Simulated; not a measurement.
Geometry optimisation: input, command and trajectory.

```yaml
crystal:
  lattice:
    - [1.5109843229, 0.8723672056, 4.7245301216]
    - [-1.5109843229, 0.8723672056, 4.7245301216]
    - [0.0, -1.7447344111, 4.7245301216]
  atoms:
    - { symbol: Ti, position: [0.2458180105, 0.2458180105, 0.2458180105] }
    - { symbol: Ti, position: [0.7541819895, 0.7541819895, 0.7541819895] }
    - { symbol: C, position: [0.5, 0.5, 0.5] }
basis:
  ecutwfc: 420
kpoints:
  mp_grid: { grid: [18, 18, 18] }
hamiltonian:
  xc: pbesol
scf:
  occupations: { method: gaussian, width: 0.1 }
output:
  forces: true
  stress: true
  eigenvalues: true
relax:
  adjacent_minimum: "off"
  f_tol: 0.01
  max_steps: 30
  cell: { stress_tol: 0.1, fix: [volume] }
```

```bash
dft run input.yaml --threads 1 --pin off --max-ram 2560MiB --backend cpu --events-out ev --progress --plain --runs-dir out
```

All numbers below come from DFT PBEsol, scalar-relativistic, plane waves, PAW.

The volume is held at 0.97 times that of the relaxed cell.

Of 5 frames 4 are shown, positions in Å and forces in eV/Å; the SCF threshold varies from step to step. Steps run on the plane waves of an earlier cell, with a Pulay correction in the pressure. The basis is chosen afresh for the last frame, the zero of the energies, and at times for earlier ones too; energy and pressure step there, also at an unchanged geometry.

```xyz
3
Lattice="1.5110 0.8724 4.7245 -1.5110 0.8724 4.7245 0.0000 -1.7447 4.7245" Properties=species:S:1:pos:R:3:forces:R:3 pbc="T T T" step=1 free_energy_over_end_meV_per_atom=2.02 pressure_GPa=6.33
Ti    0.0000    0.0000    3.4841    0.0000    0.0000    0.3560
Ti    0.0000    0.0000   10.6895    0.0000    0.0000   -0.3560
C     0.0000    0.0000    7.0868    0.0000    0.0000    0.0000
3
Lattice="1.5144 0.8743 4.7035 -1.5144 0.8743 4.7035 0.0000 -1.7486 4.7035" Properties=species:S:1:pos:R:3:forces:R:3 pbc="T T T" step=2 free_energy_over_end_meV_per_atom=0.01 pressure_GPa=4.60
Ti    0.0000    0.0000    3.4857    0.0000    0.0000   -0.0007
Ti    0.0000    0.0000   10.6250    0.0000    0.0000    0.0007
C     0.0000    0.0000    7.0553    0.0000    0.0000    0.0000
3
Lattice="1.5133 0.8737 4.7102 -1.5133 0.8737 4.7102 0.0000 -1.7474 4.7102" Properties=species:S:1:pos:R:3:forces:R:3 pbc="T T T" step=3 free_energy_over_end_meV_per_atom=0.00 pressure_GPa=4.63
Ti    0.0000    0.0000    3.4904    0.0000    0.0000   -0.0046
Ti    0.0000    0.0000   10.6402    0.0000    0.0000    0.0046
C     0.0000    0.0000    7.0653    0.0000    0.0000    0.0000
3
Lattice="1.5136 0.8739 4.7081 -1.5136 0.8739 4.7081 0.0000 -1.7478 4.7081" Properties=species:S:1:pos:R:3:forces:R:3 pbc="T T T" step=5 free_energy_over_end_meV_per_atom=0.00 pressure_GPa=4.63
Ti    0.0000    0.0000    3.4887    0.0000    0.0000    0.0000
Ti    0.0000    0.0000   10.6355    0.0000    0.0000    0.0000
C     0.0000    0.0000    7.0621    0.0000    0.0000    0.0000
```

It took 87 s on 1 thread of AMD EPYC 7R43 64-Core Processor (Zen 3), with other jobs on the host, peak memory 0.74 GiB.